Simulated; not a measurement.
All cells below were computed with r2SCAN (plane-wave PAW, no spin polarisation, atoms fixed as given).

Problem. Which of them gave these results: no gap, pressure -2.8 GPa, largest force 0.33 eV/Å, largest positive Bader charge +1.73 e?
A.
LiTiS2 (500 eV, 11×11×6 mesh on the cell that ran, as a rule the primitive one, fermi-dirac 0.0114 eV)
```cif
data_structure
_symmetry_space_group_name_H-M 'P-3m1'
_symmetry_Int_Tables_number 164
_cell_length_a 3.4781
_cell_length_b 3.4781
_cell_length_c 6.2221
_cell_angle_alpha 90.000
_cell_angle_beta 90.000
_cell_angle_gamma 120.000
_cell_volume 65.19
loop_
_atom_site_label
_atom_site_type_symbol
_atom_site_symmetry_multiplicity
_atom_site_Wyckoff_symbol
_atom_site_fract_x
_atom_site_fract_y
_atom_site_fract_z
_atom_site_occupancy
Ti1 Ti 1 a 0.00000 0.00000 0.00000 1
S1 S 2 d 0.66667 0.33333 0.23800 1
Li1 Li 1 b 0.00000 0.00000 0.50000 1
```
B.
BeBr2 (500 eV, 5×5×5 mesh on the cell that ran, as a rule the primitive one, fermi-dirac 0.0114 eV)
Space group Ibam (No. 72). a = 5.553 Å, b = 10.305 Å, c = 5.492 Å, α = 90.00°, β = 90.00°, γ = 90.00°
| atom | site | symmetry | x | y | z |
| --- | --- | --- | --- | --- | --- |
| Br | 8j | ..m | 0.2070 | 0.1117 | 0.5000 |
| Be | 4a | 222 | 0.0000 | 0.0000 | 0.7500 |
C.
PaAs2 (500 eV, 9×9×4 mesh on the cell that ran, as a rule the primitive one, fermi-dirac 0.1 eV)
Space group P4/nmm:1 (No. 129). a = 3.975 Å, b = 3.975 Å, c = 8.142 Å, α = 90.00°, β = 90.00°, γ = 90.00°
| atom | site | symmetry | x | y | z |
| --- | --- | --- | --- | --- | --- |
| As | 2c | 4mm | 0.0000 | 0.5000 | 0.3300 |
| As | 2a | -4m2 | 0.0000 | 0.0000 | 0.0000 |
| Pa | 2c | 4mm | 0.0000 | 0.5000 | 0.7350 |

Solution. A. The others gave BeBr2: gap 6.08 eV, 3.8 GPa; PaAs2: no gap, 4.9 GPa.

Origins: BeBr2, a known structure type with other elements, at an estimated volume; PaAs2, a database entry at a rescaled volume; LiTiS2, a database entry at a rescaled volume. Caveats for one or more cells: many states at the Fermi level without spin polarisation, so a magnetic state may lie lower.

Cost: 3 timed runs behind this (inputs of 4 to 6 atoms) took 40 s to 2.9 min of wall time each, on one thread (processor not recorded). The program was a development build.
